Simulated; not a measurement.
input.yaml

```yaml
crystal:
  lattice:
    - [0.0, 3.3419591991, 3.3419591991]
    - [3.3419591991, 0.0, 3.3419591991]
    - [3.3419591991, 3.3419591991, 0.0]
  atoms:
    - { symbol: Hf, position: [0.5, 0.5, 0.5] }
    - { symbol: Ni, position: [0.875990626, 0.875990626, 0.875990626], spin: -0.17 }
    - { symbol: Ni, position: [0.3720281221, 0.875990626, 0.875990626], spin: -0.17 }
    - { symbol: Ni, position: [0.25, 0.25, 0.25], spin: -0.24 }
    - { symbol: Ni, position: [0.875990626, 0.3720281221, 0.875990626], spin: -0.17 }
    - { symbol: Ni, position: [0.875990626, 0.875990626, 0.3720281221], spin: -0.17 }
basis:
  ecutwfc: 420
kpoints:
  mp_grid: { grid: [10, 10, 10] }
hamiltonian:
  xc: pbe
scf:
  occupations: { method: gaussian, width: 0.1 }
output:
  forces: true
  stress: true
  eigenvalues: true
  populations: true
  write_density: true
  write_potential: true
  elf: true
  volumetric_format: npy
magnetization:
  spin_polarized: true
relax:
  adjacent_minimum: "off"
  f_tol: 0.005
  max_steps: 80
  cell: { stress_tol: 0.05 }
```

Run as
```bash
dft run input.yaml --threads 1 --pin off --max-ram 2560MiB --backend cpu --events-out ev --progress --plain --runs-dir out
```

Theory: DFT PBE, scalar-relativistic, plane waves, PAW.

From the run's log, abridged (iterations and final results):

```
SCF iter   1: F=—  HF=-44923.852713 eV  |F-HF|=—  |Δ(HF+E_count)|=         —  Δρ=1.02e-1 (↑1.02e-1 ↓1.00e-1) dr2=2.40e1  dr2_m=9.46e-3  M=-0.773 μB ∫|m|=0.929 μB  β_m=0.30  ethr=3.10e-3  ⟨swp⟩=5.3  Hψ=19990  notcnv=0  defer=99
Mixer restart at iter 1: flushing history
spin=Collinear: Kerker preconditioning applied to the charge; magnetization (m = ρ↑ − ρ↓) channel mixes plain (no charge-response kernel on spin).
SCF iter   2: F=—  HF=-44916.424088 eV  |F-HF|=—  |Δ(HF+E_count)|=    7.43e0  Δρ=1.98e-2 (↑1.97e-2 ↓1.98e-2) dr2=4.19e-1  dr2_m=1.53e-2  M=-0.803 μB ∫|m|=0.963 μB  β_m=0.29  ethr=3.10e-3  ⟨swp⟩=3.0  Hψ=13930  notcnv=0  defer=486
SCF iter   3: F=—  HF=-44917.948233 eV  |F-HF|=—  |Δ(HF+E_count)|=    1.52e0  Δρ=1.62e-2 (↑1.56e-2 ↓1.62e-2) dr2=2.55e-1  dr2_m=1.12e-2  M=-0.795 μB ∫|m|=0.963 μB  β_m=0.60  ethr=3.61e-4  ⟨swp⟩=2.9  Hψ=10783  notcnv=0  defer=484
SCF iter   4: F=—  HF=-44921.195387 eV  |F-HF|=—  |Δ(HF+E_count)|=         —  Δρ=2.82e-2 (↑2.82e-2 ↓2.52e-2) dr2=1.66e0  dr2_m=2.09e-2  M=-0.744 μB ∫|m|=0.917 μB  β_m=0.60  ethr=2.20e-4  ⟨swp⟩=3.0  Hψ=13310  notcnv=0  defer=485
Mixer restart at iter 4: flushing history
SCF iter   5: F=—  HF=-44922.090424 eV  |F-HF|=—  |Δ(HF+E_count)|=   8.95e-1  Δρ=1.27e-2 (↑8.42e-3 ↓1.27e-2) dr2=1.45e-1  dr2_m=6.61e-3  M=-0.651 μB ∫|m|=0.817 μB  β_m=0.55  ethr=2.20e-4  ⟨swp⟩=3.0  Hψ=13557  notcnv=0  defer=483
SCF iter   6: F=—  HF=-44922.003833 eV  |F-HF|=—  |Δ(HF+E_count)|=   8.66e-2  Δρ=1.63e-2 (↑1.63e-2 ↓1.32e-2) dr2=6.58e-1  dr2_m=1.82e-3  M=-0.656 μB ∫|m|=0.818 μB  β_m=0.41  ethr=1.25e-4  ⟨swp⟩=3.0  Hψ=14094  notcnv=0  defer=480
SCF iter   7: F=—  HF=-44922.017389 eV  |F-HF|=—  |Δ(HF+E_count)|=   1.36e-2  Δρ=5.74e-3 (↑5.74e-3 ↓5.38e-3) dr2=3.69e-2  dr2_m=6.26e-3  M=-0.573 μB ∫|m|=0.720 μB  β_m=0.69  ethr=1.25e-4  ⟨swp⟩=2.3  Hψ=12373  notcnv=0  defer=480
SCF iter   8: F=—  HF=-44922.025205 eV  |F-HF|=—  |Δ(HF+E_count)|=   7.82e-3  Δρ=6.29e-3 (↑6.17e-3 ↓6.29e-3) dr2=6.36e-2  dr2_m=1.34e-4  M=-0.576 μB ∫|m|=0.717 μB  β_m=0.55  ethr=3.18e-5  ⟨swp⟩=2.0  Hψ=13513  notcnv=0  defer=482
SCF iter   9: F=—  HF=-44922.015857 eV  |F-HF|=—  |Δ(HF+E_count)|=   9.35e-3  Δρ=1.76e-3 (↑1.76e-3 ↓7.28e-4) dr2=4.33e-3  dr2_m=4.67e-4  M=-0.568 μB ∫|m|=0.707 μB  β_m=0.66  ethr=3.18e-5  ⟨swp⟩=2.0  Hψ=12501  notcnv=0  defer=482
SCF iter  10: F=—  HF=-44922.018326 eV  |F-HF|=—  |Δ(HF+E_count)|=   2.47e-3  Δρ=8.94e-4 (↑8.94e-4 ↓2.79e-4) dr2=3.59e-4  dr2_m=1.99e-4  M=-0.544 μB ∫|m|=0.674 μB  β_m=0.83  ethr=3.74e-6  ⟨swp⟩=2.0  Hψ=8910  notcnv=0  defer=482
SCF iter  11: F=—  HF=-44922.018743 eV  |F-HF|=—  |Δ(HF+E_count)|=   4.17e-4  Δρ=4.53e-4 (↑4.53e-4 ↓1.61e-4) dr2=9.53e-5  dr2_m=4.68e-5  M=-0.527 μB ∫|m|=0.651 μB  β_m=0.70  ethr=3.10e-7  ⟨swp⟩=2.9  Hψ=10465  notcnv=0  defer=482
SCF iter  12: F=—  HF=-44922.018592 eV  |F-HF|=—  |Δ(HF+E_count)|=   1.51e-4  Δρ=2.64e-4 (↑7.77e-5 ↓2.64e-4) dr2=5.96e-5  dr2_m=1.18e-5  M=-0.522 μB ∫|m|=0.643 μB  β_m=0.85  ethr=8.22e-8  ⟨swp⟩=3.0  Hψ=11189  notcnv=0  defer=482
SCF iter  13: F=—  HF=-44922.018609 eV  |F-HF|=—  |Δ(HF+E_count)|=   1.71e-5  Δρ=1.23e-4 (↑1.23e-4 ↓8.18e-5) dr2=2.01e-5  dr2_m=2.00e-6  M=-0.520 μB ∫|m|=0.640 μB  β_m=0.92  ethr=5.14e-8  ⟨swp⟩=2.0  Hψ=9744  notcnv=0  defer=482
SCF iter  14: F=—  HF=-44922.018609 eV  |F-HF|=—  |Δ(HF+E_count)|=   3.08e-7  Δρ=2.19e-5 (↑2.19e-5 ↓1.30e-5) dr2=5.31e-7  dr2_m=4.43e-8  M=-0.517 μB ∫|m|=0.636 μB  β_m=0.94  ethr=1.73e-8  ⟨swp⟩=2.1  Hψ=8186  notcnv=0  defer=482
SCF iter  15: F=—  HF=-44922.018609 eV  |F-HF|=—  |Δ(HF+E_count)|=   2.20e-7  Δρ=4.86e-5 (↑4.86e-5 ↓4.04e-5) dr2=4.21e-6  dr2_m=1.72e-7  M=-0.517 μB ∫|m|=0.635 μB  β_m=0.94  ethr=4.57e-10  ⟨swp⟩=2.0  Hψ=12104  notcnv=0  defer=482
SCF iter  16: F=—  HF=-44922.018609 eV  |F-HF|=—  |Δ(HF+E_count)|=   1.34e-7  Δρ=2.15e-5 (↑2.15e-5 ↓1.08e-5) dr2=6.19e-7  dr2_m=2.11e-8  M=-0.517 μB ∫|m|=0.635 μB  β_m=0.97  ethr=4.57e-10  ⟨swp⟩=2.0  Hψ=10036  notcnv=0  defer=482
SCF iter  17: F=—  HF=-44922.018609 eV  |F-HF|=—  |Δ(HF+E_count)|=   4.98e-8  Δρ=8.76e-6 (↑8.76e-6 ↓7.64e-6) dr2=1.43e-7  dr2_m=1.12e-9  M=-0.517 μB ∫|m|=0.635 μB  β_m=0.96  ethr=4.57e-10  ⟨swp⟩=2.0  Hψ=7984  notcnv=0  defer=482
SCF iter  18: F=—  HF=-44922.018609 eV  |F-HF|=—  |Δ(HF+E_count)|=  8.22e-10  Δρ=8.08e-6 (↑8.08e-6 ↓4.06e-6) dr2=7.02e-8  dr2_m=3.46e-9  M=-0.517 μB ∫|m|=0.635 μB  β_m=0.77  ethr=1.24e-10  ⟨swp⟩=2.0  Hψ=9043  notcnv=0  defer=482
SCF iter  19: F=—  HF=-44922.018609 eV  |F-HF|=—  |Δ(HF+E_count)|=   8.05e-9  Δρ=2.19e-6 (↑2.19e-6 ↓3.96e-7) dr2=2.37e-9  dr2_m=9.03e-10  M=-0.517 μB ∫|m|=0.635 μB  β_m=0.89  ethr=6.05e-11  ⟨swp⟩=2.0  Hψ=7963  notcnv=0  defer=482
SCF iter  20: F=-44922.018609 eV  HF=-44922.018609 eV  |F-HF|=1.17e-8  |Δ(HF+E_count)|=  7.06e-10  Δρ=2.57e-6 (↑2.57e-6 ↓1.83e-6) dr2=1.12e-8  dr2_m=1.20e-10  M=-0.517 μB ∫|m|=0.635 μB  ethr=2.04e-12  ⟨swp⟩=11.5  Hψ=44724  notcnv=0
SCF 1 converged in 20 iterations: F = -44922.018609 eV  dr2 = 1.12e-8
relax step   1: F+E_penalty+E_count = -44922.01860897 eV  Δ(F+E_penalty+E_count) = +0.000e0 eV  max|allowed force component| = 1.304e-2 eV/Å  Δτ_max = 0.0000 Å  P = +0.072 GPa  Ω = 74.651 Å³  (20 SCF iters, dr2 threshold 1.00e-7 eV, accepted)
Crystal: 6 atoms, lattice volume = 74.670 Å³
Initial density: handed on by an earlier stage of this run
Starting moments: Σ|m| = 0.92 μB on 5 of 6 sites; this step starts from the density that it was given
Initial wavefunctions: those handed on with the density
SCF iter   1: F=—  HF=-44922.018627 eV  |F-HF|=—  |Δ(HF+E_count)|=         —  Δρ=5.88e-5 (↑5.88e-5 ↓5.08e-5) dr2=7.08e-6  dr2_m=3.82e-8  M=-0.517 μB ∫|m|=0.635 μB  β_m=0.65  ethr=6.48e-9  ⟨swp⟩=2.0  Hψ=24962  notcnv=0
spin=Collinear: Kerker preconditioning applied to the charge; magnetization (m = ρ↑ − ρ↓) channel mixes plain (no charge-response kernel on spin).
SCF iter   2: F=—  HF=-44922.018626 eV  |F-HF|=—  |Δ(HF+E_count)|=   1.16e-6  Δρ=4.80e-5 (↑4.09e-5 ↓4.80e-5) dr2=3.07e-6  dr2_m=2.07e-8  M=-0.516 μB ∫|m|=0.635 μB  β_m=0.36  ethr=6.10e-9  ⟨swp⟩=2.0  Hψ=9160  notcnv=0
SCF iter   3: F=—  HF=-44922.018626 eV  |F-HF|=—  |Δ(HF+E_count)|=   7.81e-7  Δρ=1.40e-5 (↑1.40e-5 ↓1.07e-5) dr2=5.09e-7  dr2_m=9.49e-9  M=-0.517 μB ∫|m|=0.635 μB  β_m=0.51  ethr=2.65e-9  ⟨swp⟩=2.0  Hψ=9058  notcnv=0
SCF iter   4: F=—  HF=-44922.018626 eV  |F-HF|=—  |Δ(HF+E_count)|=   7.37e-8  Δρ=8.94e-6 (↑5.79e-6 ↓8.94e-6) dr2=1.31e-7  dr2_m=3.61e-9  M=-0.516 μB ∫|m|=0.635 μB  β_m=0.75  ethr=4.39e-10  ⟨swp⟩=2.0  Hψ=9074  notcnv=0
SCF iter   5: F=—  HF=-44922.018626 eV  |F-HF|=—  |Δ(HF+E_count)|=   2.10e-7  Δρ=3.48e-6 (↑3.48e-6 ↓3.04e-6) dr2=2.61e-8  dr2_m=6.84e-11  M=-0.516 μB ∫|m|=0.634 μB  β_m=0.74  ethr=1.13e-10  ⟨swp⟩=2.0  Hψ=9221  notcnv=0
SCF iter   6: F=—  HF=-44922.018626 eV  |F-HF|=—  |Δ(HF+E_count)|=   1.66e-9  Δρ=1.68e-6 (↑1.58e-6 ↓1.68e-6) dr2=8.65e-9  dr2_m=5.80e-11  M=-0.516 μB ∫|m|=0.635 μB  β_m=0.68  ethr=2.25e-11  ⟨swp⟩=2.0  Hψ=10544  notcnv=0
SCF iter   7: F=—  HF=-44922.018626 eV  |F-HF|=—  |Δ(HF+E_count)|=   1.21e-9  Δρ=1.43e-6 (↑1.43e-6 ↓1.01e-6) dr2=4.03e-9  dr2_m=4.21e-11  M=-0.516 μB ∫|m|=0.635 μB  β_m=0.67  ethr=7.46e-12  ⟨swp⟩=2.0  Hψ=10597  notcnv=0
SCF iter   8: F=-44922.018626 eV  HF=-44922.018626 eV  |F-HF|=1.32e-9  |Δ(HF+E_count)|=   3.62e-9  Δρ=1.16e-6 (↑1.16e-6 ↓2.57e-7) dr2=1.45e-9  dr2_m=1.76e-10  M=-0.516 μB ∫|m|=0.635 μB  ethr=3.48e-12  ⟨swp⟩=6.8  Hψ=40998  notcnv=0
SCF 2 converged in 8 iterations: F = -44922.018626 eV  dr2 = 1.45e-9
relax step   2: F+E_penalty+E_count = -44922.01862579 eV  Δ(F+E_penalty+E_count) = -1.682e-5 eV  max|allowed force component| = 7.901e-3 eV/Å  Δτ_max = 0.0003 Å  P = +0.022 GPa  Ω = 74.670 Å³  energy of the carried Pulay correction = -7.483e-6 eV  (8 SCF iters, dr2 threshold 1.29e-8 eV, accepted)
Crystal: 6 atoms, lattice volume = 74.677 Å³
SCF iter   1: F=—  HF=-44922.018636 eV  |F-HF|=—  |Δ(HF+E_count)|=         —  Δρ=5.96e-5 (↑5.96e-5 ↓3.76e-5) dr2=6.95e-6  dr2_m=2.48e-7  M=-0.516 μB ∫|m|=0.634 μB  β_m=0.65  ethr=6.30e-9  ⟨swp⟩=2.0  Hψ=21324  notcnv=0
spin=Collinear: Kerker preconditioning applied to the charge; magnetization (m = ρ↑ − ρ↓) channel mixes plain (no charge-response kernel on spin).
SCF iter   2: F=—  HF=-44922.018635 eV  |F-HF|=—  |Δ(HF+E_count)|=   1.46e-6  Δρ=3.02e-5 (↑2.14e-5 ↓3.02e-5) dr2=1.64e-6  dr2_m=9.07e-8  M=-0.516 μB ∫|m|=0.634 μB  β_m=0.58  ethr=5.99e-9  ⟨swp⟩=2.0  Hψ=8595  notcnv=0
SCF iter   3: F=—  HF=-44922.018635 eV  |F-HF|=—  |Δ(HF+E_count)|=   1.51e-7  Δρ=2.37e-5 (↑2.37e-5 ↓1.27e-5) dr2=6.21e-7  dr2_m=3.35e-8  M=-0.516 μB ∫|m|=0.634 μB  β_m=0.51  ethr=1.41e-9  ⟨swp⟩=2.3  Hψ=10206  notcnv=0
SCF iter   4: F=—  HF=-44922.018634 eV  |F-HF|=—  |Δ(HF+E_count)|=   2.30e-7  Δρ=9.94e-6 (↑4.76e-6 ↓9.94e-6) dr2=2.84e-8  dr2_m=3.09e-8  M=-0.516 μB ∫|m|=0.633 μB  β_m=0.75  ethr=5.36e-10  ⟨swp⟩=2.0  Hψ=9178  notcnv=0
SCF iter   5: F=—  HF=-44922.018634 eV  |F-HF|=—  |Δ(HF+E_count)|=   7.73e-9  Δρ=2.15e-6 (↑1.30e-6 ↓2.15e-6) dr2=1.70e-9  dr2_m=1.77e-9  M=-0.515 μB ∫|m|=0.633 μB  β_m=0.84  ethr=2.45e-11  ⟨swp⟩=2.0  Hψ=11818  notcnv=0
SCF iter   6: F=—  HF=-44922.018634 eV  |F-HF|=—  |Δ(HF+E_count)|=   1.91e-9  Δρ=1.65e-6 (↑1.41e-6 ↓1.65e-6) dr2=5.04e-10  dr2_m=1.54e-9  M=-0.515 μB ∫|m|=0.633 μB  β_m=0.89  ethr=1.47e-12  ⟨swp⟩=2.0  Hψ=11230  notcnv=0
SCF iter   7: F=—  HF=-44922.018634 eV  |F-HF|=—  |Δ(HF+E_count)|=  6.11e-10  Δρ=1.38e-6 (↑1.38e-6 ↓1.01e-6) dr2=9.14e-10  dr2_m=8.30e-10  M=-0.515 μB ∫|m|=0.633 μB  β_m=0.95  ethr=1.00e-12  ⟨swp⟩=2.2  Hψ=10126  notcnv=0
SCF iter   8: F=—  HF=-44922.018634 eV  |F-HF|=—  |Δ(HF+E_count)|=  8.73e-11  Δρ=9.23e-7 (↑4.98e-7 ↓9.23e-7) dr2=7.71e-10  dr2_m=5.12e-11  M=-0.515 μB ∫|m|=0.633 μB  β_m=0.97  ethr=1.00e-12  ⟨swp⟩=2.0  Hψ=11728  notcnv=0
SCF iter   9: F=—  HF=-44922.018634 eV  |F-HF|=—  |Δ(HF+E_count)|=  2.84e-10  Δρ=7.65e-7 (↑7.65e-7 ↓3.65e-7) dr2=6.14e-10  dr2_m=3.25e-11  M=-0.515 μB ∫|m|=0.633 μB  β_m=0.73  ethr=1.00e-12  ⟨swp⟩=2.0  Hψ=11764  notcnv=0
SCF iter  10: F=—  HF=-44922.018634 eV  |F-HF|=—  |Δ(HF+E_count)|=  2.18e-11  Δρ=1.79e-6 (↑1.79e-6 ↓1.14e-6) dr2=5.65e-9  dr2_m=1.25e-10  M=-0.515 μB ∫|m|=0.633 μB  β_m=0.82  ethr=1.00e-12  ⟨swp⟩=2.0  Hψ=10505  notcnv=0
SCF iter  11: F=-44922.018634 eV  HF=-44922.018634 eV  |F-HF|=1.98e-9  |Δ(HF+E_count)|=  1.46e-10  Δρ=1.09e-6 (↑1.09e-6 ↓6.71e-7) dr2=2.09e-9  dr2_m=5.02e-11  M=-0.515 μB ∫|m|=0.633 μB  ethr=1.00e-12  ⟨swp⟩=4.8  Hψ=31066  notcnv=0
SCF 3 converged in 11 iterations: F = -44922.018634 eV  dr2 = 2.09e-9
relax step   3: F+E_penalty+E_count = -44922.01863446 eV  Δ(F+E_penalty+E_count) = -8.664e-6 eV  max|allowed force component| = 3.151e-4 eV/Å  Δτ_max = 0.0004 Å  P = +0.005 GPa  Ω = 74.677 Å³  energy of the carried Pulay correction = -1.016e-5 eV  (11 SCF iters, dr2 threshold 3.90e-9 eV, accepted)
Initial wavefunctions: pseudopotential atomic-orbital guess (no wavefunctions were taken with the density)
SCF iter   1: F=—  HF=-44922.018588 eV  |F-HF|=—  |Δ(HF+E_count)|=         —  Δρ=8.24e-5 (↑8.24e-5 ↓7.96e-5) dr2=3.96e-7  dr2_m=9.14e-8  M=-0.515 μB ∫|m|=0.633 μB  β_m=0.65  ethr=9.88e-9  ⟨swp⟩=4.9  Hψ=45226  notcnv=0
spin=Collinear: Kerker preconditioning applied to the charge; magnetization (m = ρ↑ − ρ↓) channel mixes plain (no charge-response kernel on spin).
SCF iter   2: F=—  HF=-44922.018634 eV  |F-HF|=—  |Δ(HF+E_count)|=   4.63e-5  Δρ=2.95e-5 (↑2.95e-5 ↓2.85e-5) dr2=5.34e-8  dr2_m=1.12e-8  M=-0.515 μB ∫|m|=0.633 μB  β_m=0.65  ethr=3.41e-10  ⟨swp⟩=1.7  Hψ=8022  notcnv=0
SCF iter   3: F=—  HF=-44922.018641 eV  |F-HF|=—  |Δ(HF+E_count)|=   6.21e-6  Δρ=3.13e-6 (↑3.05e-6 ↓3.13e-6) dr2=1.44e-8  dr2_m=8.11e-12  M=-0.515 μB ∫|m|=0.633 μB  β_m=0.47  ethr=4.61e-11  ⟨swp⟩=2.0  Hψ=10859  notcnv=0
SCF iter   4: F=—  HF=-44922.018641 eV  |F-HF|=—  |Δ(HF+E_count)|=   1.50e-9  Δρ=2.55e-7 (↑2.55e-7 ↓1.88e-7) dr2=4.74e-11  dr2_m=4.43e-12  M=-0.515 μB ∫|m|=0.633 μB  β_m=0.74  ethr=1.24e-11  ⟨swp⟩=2.0  Hψ=9493  notcnv=0
SCF iter   5: F=—  HF=-44922.018641 eV  |F-HF|=—  |Δ(HF+E_count)|=   1.38e-7  Δρ=1.69e-7 (↑1.33e-7 ↓1.69e-7) dr2=3.35e-11  dr2_m=2.52e-12  M=-0.515 μB ∫|m|=0.633 μB  β_m=0.87  ethr=1.00e-12  ⟨swp⟩=1.6  Hψ=8295  notcnv=0
SCF iter   6: F=—  HF=-44922.018641 eV  |F-HF|=—  |Δ(HF+E_count)|=  7.28e-12  Δρ=1.39e-7 (↑1.39e-7 ↓7.08e-8) dr2=1.91e-11  dr2_m=1.07e-12  M=-0.515 μB ∫|m|=0.633 μB  β_m=0.74  ethr=1.00e-12  ⟨swp⟩=1.0  Hψ=6674  notcnv=0
SCF iter   7: F=-44922.018641 eV  HF=-44922.018641 eV  |F-HF|=4.37e-11  |Δ(HF+E_count)|=    0.00e0  Δρ=1.68e-7 (↑1.68e-7 ↓7.64e-8) dr2=4.13e-11  dr2_m=2.42e-12  M=-0.515 μB ∫|m|=0.633 μB  ethr=1.00e-12  ⟨swp⟩=5.7  Hψ=33601  notcnv=0
SCF 4 converged in 7 iterations: F = -44922.018641 eV  dr2 = 4.13e-11
SCF converged after 7 iterations
Magnetization: -0.5153 μB (57.7424 up, 58.2576 down)
Absolute magnetization: 0.6334 μB (∫|ρ↑−ρ↓|, with the PAW one-centre terms)
Spin contamination: 0.0121 ħ² per cell (⟨S²⟩ above its minimum at these occupations)
Per-site moments (μB) at R_I (Å): [(0.01407580, 1.14395968), (-0.08436641, 0.96762525), (-0.08436641, 0.96762525), (-0.23288928, 1.14240801), (-0.08436641, 0.96762525), (-0.08436641, 0.96762525)]
Free energy (F): -44922.018641 eV
Harris-Foulkes:  -44922.018641 eV  (|F-HF|=4.37e-11)
Internal energy: -44921.983901 eV  (E = F + TS)
E sigma→0 (E₀):  -44922.001271 eV
Entropy (-TS):   -0.034740 eV (-5.790 meV/atom)
Fermi energy:    19.010225 eV
--- Per-component energies (eV) ---
  E_band       = -1308.613248
  E_kinetic    = 1839.058034
  E_local      = -22165.962922  (includes V_loc(G=0)·N_el)
  E_nonlocal   = 1931.706601
  E_hartree    = 9552.831851
  E_xc         = -725.664548
  E_vxc        = -815.060191  (∫ρ·V_xc dr)
  E_paw        = -15076.215385  (= ΣΔE_a)
  E_vpaw       = -1204.020706  (= ΣTr[D̂ρ^β])
  E_aug_tail   = 0.002371  (compensation charges beyond the density's cutoff)
  E_ewald      = -20277.739902
  E_smearing   = -0.034740  (= −TS)
--- Forces (eV/Å), atoms counted from 1 ---
  atom   1  Hf     0.00000000     0.00000000     0.00000000
  atom   2  Ni     0.00031494     0.00031494     0.00031494
  atom   3  Ni     0.00031494    -0.00031494    -0.00031494
  atom   4  Ni     0.00000000     0.00000000     0.00000000
  atom   5  Ni    -0.00031494     0.00031494    -0.00031494
  atom   6  Ni    -0.00031494    -0.00031494     0.00031494
--- Stress (GPa, compression-positive) ---
        0.004818       0.000000       0.000000
        0.000000       0.004818       0.000000
        0.000000       0.000000       0.004818
  P = ⅓ Tr σ = 0.0048 GPa (0.048 kbar)
--- Band table (eV; the first three rows and the last of 94) ---
  k-point 0 ↑: bands = ["-84.0341", "-83.9894", "-83.9894", "-83.9894", "-83.3571", "-44.7578", "-44.5211", "-44.5211", "-44.5211", "-44.3704", "-44.3704", "-44.3153", "-44.3153", "-44.3153", "-44.2603", "-44.2603", "-44.2603", "-43.7608", "-43.7608", "-43.7608", "-42.6637", "-11.3380", "-11.3380", "-11.3380", "7.3731", "7.3733", "7.3733", "7.3733", "7.3785", "7.3785", "7.3785", "10.4207", "14.3380", "15.1337", "15.1337", "15.1337", "15.9867", "15.9867", "15.9867", "16.2587", "16.2587", "17.3152", "17.3152", "17.6779", "17.6779", "17.6779", "18.0744", "18.0744", "18.0744", "18.1327", "18.1327", "18.2445", "18.2445", "18.2445", "19.2784", "19.2784", "19.2784", "19.3732", "19.3732", "19.3732", ...
  k-point 1 ↑: bands = ["-84.0333", "-83.9902", "-83.9894", "-83.9894", "-83.3571", "-44.7527", "-44.5226", "-44.5195", "-44.5195", "-44.3693", "-44.3693", "-44.3191", "-44.3156", "-44.3156", "-44.2626", "-44.2626", "-44.2603", "-43.7609", "-43.7608", "-43.7608", "-42.6635", "-11.3391", "-11.3380", "-11.3380", "7.3731", "7.3735", "7.3735", "7.3735", "7.3782", "7.3782", "7.3785", "10.5405", "14.3707", "15.1362", "15.1489", "15.1489", "15.9086", "16.0158", "16.0158", "16.2807", "16.2807", "17.2977", "17.2977", "17.5870", "17.6283", "17.6283", "17.9844", "17.9844", "18.0117", "18.1703", "18.1703", "18.2405", "18.3317", "18.3317", "18.9057", "19.0566", "19.0566", "19.3732", "19.5070", "19.5070", ...
  k-point 2 ↑: bands = ["-84.0311", "-83.9925", "-83.9894", "-83.9894", "-83.3571", "-44.7388", "-44.5272", "-44.5155", "-44.5155", "-44.3661", "-44.3661", "-44.3292", "-44.3167", "-44.3167", "-44.2690", "-44.2690", "-44.2602", "-43.7611", "-43.7607", "-43.7607", "-42.6630", "-11.3421", "-11.3382", "-11.3382", "7.3731", "7.3738", "7.3739", "7.3739", "7.3773", "7.3773", "7.3784", "10.8926", "14.4236", "15.1452", "15.1920", "15.1920", "15.7123", "16.0991", "16.0991", "16.3446", "16.3446", "17.2195", "17.2195", "17.2880", "17.4789", "17.4789", "17.8580", "17.9376", "17.9376", "18.1809", "18.1809", "18.2301", "18.3514", "18.4795", "18.4795", "18.8002", "18.8002", "19.3732", "19.5931", "19.5931", ...
  k-point 46 ↓: bands = ["-84.1182", "-84.1140", "-84.0938", "-84.0938", "-83.6369", "-44.7529", "-44.7331", "-44.6064", "-44.6061", "-44.4574", "-44.4516", "-44.4297", "-44.4268", "-44.4014", "-44.3953", "-44.3762", "-44.3761", "-44.0340", "-44.0336", "-44.0335", "-42.6550", "-11.3367", "-11.3341", "-11.3319", "7.3762", "7.3763", "7.3767", "7.3769", "7.3770", "7.3771", "7.3776", "13.8128", "14.0110", "14.5638", "14.8014", "15.8271", "15.9092", "16.0055", "16.0955", "16.1787", "16.2113", "16.4962", "16.5326", "16.9283", "16.9326", "17.0201", "17.0633", "17.2835", "17.2858", "17.7239", "17.7837", "18.1671", "18.3343", "18.3588", "18.4367", "18.5467", "18.6209", "18.7144", "18.8671", "19.2454" ...
--- Relaxed structure (3 steps of the walk, 3 accepted, 1 SCFs on fresh bases) ---
  F+E_penalty+E_count = -44922.01864082 eV   max|allowed force component| = 3.149e-4 eV/Å   (the final SCF, on the basis selected at the relaxed cell)
  cell:  # Å, volume = 74.6771 Å³
    - [0.0, 3.34235500, 3.34235500]
    - [3.34235500, 0.0, 3.34235500]
    - [3.34235500, 3.34235500, 0.0]
  atoms:
    - { symbol: Hf, position: [0.50000000, 0.50000000, 0.50000000] }
    - { symbol: Ni, position: [0.87593317, 0.87593317, 0.87593317] }
    - { symbol: Ni, position: [0.37220048, 0.87593317, 0.87593317] }
    - { symbol: Ni, position: [0.25000000, 0.25000000, 0.25000000] }
    - { symbol: Ni, position: [0.87593317, 0.37220048, 0.87593317] }
    - { symbol: Ni, position: [0.87593317, 0.87593317, 0.37220048] }
--- Löwdin populations: 6 sites ---
  site symbol q [e]    m [muB]
     0     Hf     26.0746     0.0316
     1     Ni     17.7685    -0.0848
     2     Ni     17.7685    -0.0848
     3     Ni     17.7650    -0.2315
     4     Ni     17.7685    -0.0848
     5     Ni     17.7685    -0.0848
  spilling = 0.009365 (of n_electrons = 116.000000)
```

The relaxation met its thresholds.

It took 7.1 min on 1 thread of Arm Neoverse V1 (shared host), peak memory 0.65 GiB.

Spin-orbit coupling is left out, which matters for the bands of heavy elements.